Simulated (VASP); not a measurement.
# TiS (P-6m2) in VASP: a series of runs, part 2 of 2

VASP 6.6.1. The steps go on from the part before.

### 3 Relaxation of cell and atoms, PBEsol, target pressure 2 GPa, at which the enthalpy is minimised

Contents of INCAR:

```
SYSTEM = TiS
PREC = Accurate
ENCUT = 600
EDIFF = 1E-6
ISMEAR = -1
SIGMA = 0.05
LREAL = .FALSE.
LASPH = .TRUE.
NELM = 80
ALGO = Normal
ISIF = 3
LWAVE = .FALSE.
LCHARG = .FALSE.
GGA = PS
IBRION = 2
NSW = 60
EDIFFG = -0.005
PSTRESS = 20
```

Contents of KPOINTS:

```
Automatic mesh
0
G
  9 9 8
  0 0 0
```

Contents of POSCAR:

```
TiS
1.0
    3.2671707815      0.0000000000      0.0000000000
   -1.6335853908      2.8294528953      0.0000000000
    0.0000000000      0.0000000000      3.2170621100
Ti S
1 1
Direct
    0.6666666667      0.3333333333      0.0000000000
    0.0000000000      0.0000000000      0.5000000000
```

Potentials or basis: VASP PAW PBE potentials, release 64 (Ti_sv, S).

Launch:

```console
$ cat potpaw_PBE.64/Ti_sv/POTCAR potpaw_PBE.64/S/POTCAR > POTCAR
$ mpirun -np 1 vasp_std > vasp.out
```

It took 1.8 min on 1 thread of Intel Xeon Platinum 8559C (Emerald Rapids), shared host; peak memory 0.18 GiB.

It converged, with:

* Free energy: -15.9823 eV
* Relaxed volume: 14.16 Å³/atom
* Relaxed cell: a = 3.210 Å, b = 3.210 Å, c = 3.175 Å, α = 90.00°, β = 90.00°, γ = 120.00°
* Space group after relaxing (to 0.05 Å): P-6m2 (No. 187)
* Energy change on relaxing (the enthalpy is what falls): -8.0 meV/atom
* Ionic steps: 11
* Pressure after relaxing: 2.0 GPa
* Band gap on the k mesh: none (metal or under the smearing width)

The path:
```tsv
step	energy change (eV)	largest force (eV/Å)	pressure (GPa)	volume (Å³)
1	0.0000	0.0000	-5.34	29.74
2	0.0448	0.0000	11.76	26.90
3	-0.0160	0.0000	1.83	28.36
4	-0.0156	0.0000	2.02	28.34
5	-0.0158	0.0000	2.04	28.31
6	-0.0156	0.0000	2.08	28.30
7	-0.0157	0.0000	2.06	28.30
8	-0.0157	0.0000	2.08	28.30
9	-0.0157	0.0000	2.06	28.30
10	-0.0157	0.0000	2.07	28.30
11	-0.0160	0.0000	1.99	28.33
```

Final structure:
```
CELL_PARAMETERS angstrom
3.20965 0.00000 0.00000
-1.60482 2.77964 0.00000
0.00000 0.00000 3.17510
ATOMIC_POSITIONS crystal
Ti 0.66667 0.33333 0.00000
S 0.00000 0.00000 0.50000
```

Levels at points of the mesh, in eV from the Fermi level:
```
           k point  band 6  band 7  band 8  band 9  band 10  band 11  band 12  band 13
(0.00, 0.00, 0.00)   -3.16   -3.16   -2.72   -2.31     1.40     1.40     2.85     2.85
(0.00, 0.00, 0.50)   -8.13   -2.60   -2.60   -0.06    -0.06     1.84     1.99     1.99
```

Caveat: the cell is relaxed towards a set pressure, so the enthalpy falls and the energy may rise; the PAW data sets were made with another functional, which shifts forces and pressure a little.

### 4 Relaxation of cell and atoms, PBEsol, target pressure 5 GPa, at which the enthalpy is minimised

INCAR: that of step 3 with these lines changed.

```diff
@@ -17,2 +17,2 @@
 EDIFFG = -0.005
-PSTRESS = 20
+PSTRESS = 50
```

KPOINTS is that of step 3.

POSCAR is that of step 3.

Launch:

```console
$ cat potpaw_PBE.64/Ti_sv/POTCAR potpaw_PBE.64/S/POTCAR > POTCAR
$ mpirun -np 1 vasp_std > vasp.out
```

Run time: 87 s. Hardware: 1 thread of Intel Xeon Platinum 8559C (Emerald Rapids), shared host; peak memory 0.18 GiB.

Results (log left out):

```
Free energy                                            : -15.9712 eV
Relaxed volume                                         : 13.90 Å³/atom
Relaxed cell                                           : a = 3.186 Å, b = 3.186 Å, c = 3.163 Å, α = 90.00°, β = 90.00°, γ = 120.00°
Space group after relaxing (to 0.05 Å)                 : P-6m2 (No. 187)
Energy change on relaxing (the enthalpy is what falls) : -2.5 meV/atom
Ionic steps                                            : 7
Pressure after relaxing                                : 5.0 GPa
Band gap on the k mesh                                 : none (metal or under the smearing width)
```

The path:
```
step  energy change (eV)  largest force (eV/Å)  pressure (GPa)  volume (Å³)
   1              0.0000                0.0000           -5.34        29.74
   2              0.1576                0.0000           21.16        25.80
   3             -0.0064                0.0000            4.80        27.90
   4             -0.0053                0.0000            4.95        27.86
   5             -0.0052                0.0000            5.01        27.82
   6             -0.0049                0.0000            4.96        27.81
   7             -0.0049                0.0000            5.01        27.81
```

Final structure:
```cif
data_structure
_symmetry_space_group_name_H-M 'P 1'
_symmetry_Int_Tables_number 1
_cell_length_a 3.1862
_cell_length_b 3.1862
_cell_length_c 3.1631
_cell_angle_alpha 90.000
_cell_angle_beta 90.000
_cell_angle_gamma 120.000
_cell_volume 27.81
loop_
_atom_site_label
_atom_site_type_symbol
_atom_site_fract_x
_atom_site_fract_y
_atom_site_fract_z
_atom_site_occupancy
Ti1 Ti 0.66667 0.33333 0.00000 1
S1 S 0.00000 0.00000 0.50000 1
```

Levels at points of the mesh, in eV from the Fermi level:
```tsv
k point	band 6	band 7	band 8	band 9	band 10	band 11	band 12	band 13
(0.00, 0.00, 0.00)	-3.16	-3.16	-2.74	-2.38	1.43	1.43	2.94	2.94
(0.00, 0.00, 0.50)	-8.22	-2.59	-2.59	-0.06	-0.06	1.86	2.05	2.05
```

Caveat: the cell is relaxed towards a set pressure, so the enthalpy falls and the energy may rise; the PAW data sets were made with another functional, which shifts forces and pressure a little.

### 5 The runs side by side

```csv
level,U,cell,smearing,target pressure,other keys,gap on the mesh (eV),pressure (GPa)
RPBE+U,Ti d U = 1 eV,relaxed to 2 GPa,gaussian 0.01 eV,2 GPa,PSTRESS = 20; EDIFFG = 0.001,none,2.0
PBEsol,-,relaxed to 2 GPa,fermi-dirac 0.05 eV,2 GPa,-,none,2.0
PBEsol,-,relaxed to 5 GPa,fermi-dirac 0.05 eV,5 GPa,-,none,5.0
```

Alike in all rows: task relaxation of cell and atoms; potentials or basis VASP PAW PBE potentials, release 64 (Ti_sv, S); no spin polarisation; k mesh 9 × 9 × 8; cutoff (eV) 600.

Caveats: the cell is relaxed towards a set pressure, so the enthalpy falls and the energy may rise; the PAW data sets were made with another functional, which shifts forces and pressure a little; U without spin polarisation on a metal has little footing (some runs).

Absolute energies hang on the potentials; compare differences alone.
